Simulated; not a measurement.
Input and command of a calculation (plane waves; scalar-relativistic PAW potentials unless the input names others):

```yaml
crystal:
  lattice:
    - [3.29838539, -1.9097828448, -0.2542466565]
    - [3.29838539, 1.9097828448, -0.2542466565]
    - [-1.7086133048, 0.0, 6.5196858274]
  atoms:
    - { symbol: "Y", position: [0.8696540711, 0.7308084198, 0.7807371441] }
    - { symbol: "Y", position: [0.3512414395, 0.2123957882, 0.2256622141] }
    - { symbol: O, position: [0.1218064811, 0.1218064811, 0.8654186992] }
    - { symbol: O, position: [0.8781935189, 0.8781935189, 0.1345813008] }
    - { symbol: F, position: [0.3700664244, 0.3700664244, 0.6102093622] }
    - { symbol: F, position: [0.6299335756, 0.6299335756, 0.3897906378] }
basis:
  ecutwfc: 420
kpoints:
  mp_grid: { grid: [6, 6, 8] }
hamiltonian:
  xc: pbe
  hubbard: { sites: [{ species: "Y", l: d, u_eff: 20.0 }] }
scf:
  occupations: { method: gaussian, width: 0.05 }
  max_iter: 60
output:
  forces: true
  eigenvalues: true
  stress: true
```

```bash
dft run input.yaml --threads 1 --pin off --max-ram 2560MiB --backend cpu --events-out ev --progress --plain --runs-dir out
```

Abridged log:
```
Basis set: ecut = 420 eV, 1563 PW (Γ), exchange–correlation on 54×54×96 points (8 copies of the dense FFT grid, shifted against one another)
Bands: 30, of which v1, the nominal top of the filled ones, is band 24 counted from 1 (23 counted from 0)
Symmetry: 1 space group operations
k-points: 148 of 288 (time reversal used)
SCF iter   1: F=—  HF=-10449.390220 eV  |F-HF|=—  |Δ(HF+E_count)|=         —  Δρ=1.66e-1  dr2=2.85e1  ethr=3.10e-3  ⟨swp⟩=6.5  Hψ=20420  notcnv=0  defer=13
SCF iter   2: F=—  HF=-10441.352355 eV  |F-HF|=—  |Δ(HF+E_count)|=    8.04e0  Δρ=6.11e-2  dr2=2.64e0  ethr=3.10e-3  ⟨swp⟩=5.1  Hψ=12812  notcnv=0  defer=250
SCF iter   3: F=—  HF=-10440.774175 eV  |F-HF|=—  |Δ(HF+E_count)|=   5.78e-1  Δρ=2.73e-2  dr2=7.97e-1  ethr=3.10e-3  ⟨swp⟩=3.5  Hψ=8531  notcnv=0  defer=253
SCF iter   4: F=—  HF=-10440.609762 eV  |F-HF|=—  |Δ(HF+E_count)|=   1.64e-1  Δρ=8.92e-3  dr2=5.00e-2  ethr=1.66e-3  ⟨swp⟩=5.4  Hψ=10775  notcnv=0  defer=259
SCF iter   5: F=—  HF=-10440.609987 eV  |F-HF|=—  |Δ(HF+E_count)|=   2.25e-4  Δρ=3.37e-3  dr2=6.38e-3  ethr=1.04e-4  ⟨swp⟩=3.5  Hψ=11374  notcnv=0  defer=258
SCF iter   6: F=—  HF=-10440.613983 eV  |F-HF|=—  |Δ(HF+E_count)|=   4.00e-3  Δρ=7.08e-4  dr2=4.64e-4  ethr=1.33e-5  ⟨swp⟩=3.0  Hψ=8006  notcnv=0  defer=259
SCF iter   7: F=—  HF=-10440.614705 eV  |F-HF|=—  |Δ(HF+E_count)|=   7.23e-4  Δρ=1.90e-4  dr2=3.11e-5  ethr=9.67e-7  ⟨swp⟩=2.5  Hψ=8836  notcnv=0  defer=258
SCF iter   8: F=—  HF=-10440.614783 eV  |F-HF|=—  |Δ(HF+E_count)|=   7.78e-5  Δρ=1.33e-4  dr2=1.04e-5  ethr=6.48e-8  ⟨swp⟩=3.5  Hψ=8990  notcnv=0  defer=258
SCF iter   9: F=—  HF=-10440.614783 eV  |F-HF|=—  |Δ(HF+E_count)|=   1.57e-7  Δρ=3.62e-5  dr2=7.94e-7  ethr=2.17e-8  ⟨swp⟩=3.0  Hψ=7166  notcnv=0  defer=258
SCF iter  10: F=-10440.614784 eV  HF=-10440.614784 eV  |F-HF|=9.04e-8  |Δ(HF+E_count)|=   4.91e-7  Δρ=9.75e-6  dr2=6.08e-8  ethr=2.08e-10  ⟨swp⟩=19.6  Hψ=31744  notcnv=0
SCF 1 converged in 10 iterations: F = -10440.614784 eV  dr2 = 6.08e-8
SCF converged after 10 iterations
Free energy (F): -10440.614784 eV
Harris-Foulkes:  -10440.614784 eV  (|F-HF|=9.04e-8)
Internal energy: -10440.614784 eV  (E = F + TS)
E sigma→0 (E₀):  -10440.614784 eV
Fermi energy:    11.841770 eV
--- Forces (eV/Å), atoms counted from 1 ---
  atom   1  Y     -4.42278887     2.85364255    -1.19863025
  atom   2  Y     -4.16280709     5.73405938     2.23235296
  atom   3  O      3.37554543    -1.19986637     0.49848569
  atom   4  O      3.16180827    -5.35739462    -1.18498377
  atom   5  F      0.91944657    -1.70969022    -1.06312451
  atom   6  F      1.12876229    -0.32072741     0.71588799
--- Stress (GPa, compression-positive) ---
       47.889769      -3.354066      -1.198501
       -3.354066      48.500610       8.364511
       -1.198501       8.364511      35.763273
  P = ⅓ Tr σ = 44.0512 GPa (440.512 kbar)
Occupation matrices written to <dir>
```

Q: What should be changed?

A: The fault is an enormous or negative U (hamiltonian.hubbard: not typed → {"sites": [{"species": "Y", "l": "d", "u_eff": 20.0}]}, the first being the value of the sound run). Setting it back cures it. The run converged all the same, with an energy at zero smearing 3.3 eV/atom above the reference's (the Hamiltonian itself differs), pressure 44.05 GPa, largest force 7.429 eV/Å, gap on the mesh 3.60 eV, so convergence alone doesn't show that an input is right. A reference run from the same start on usual settings converged with pressure 9.33 GPa, largest force 3.912 eV/Å, gap on the mesh 5.10 eV.

It took 29 s on 1 thread of Intel(R) Xeon(R) 6975P-C (Granite Rapids) (shared host), peak memory 0.76 GiB.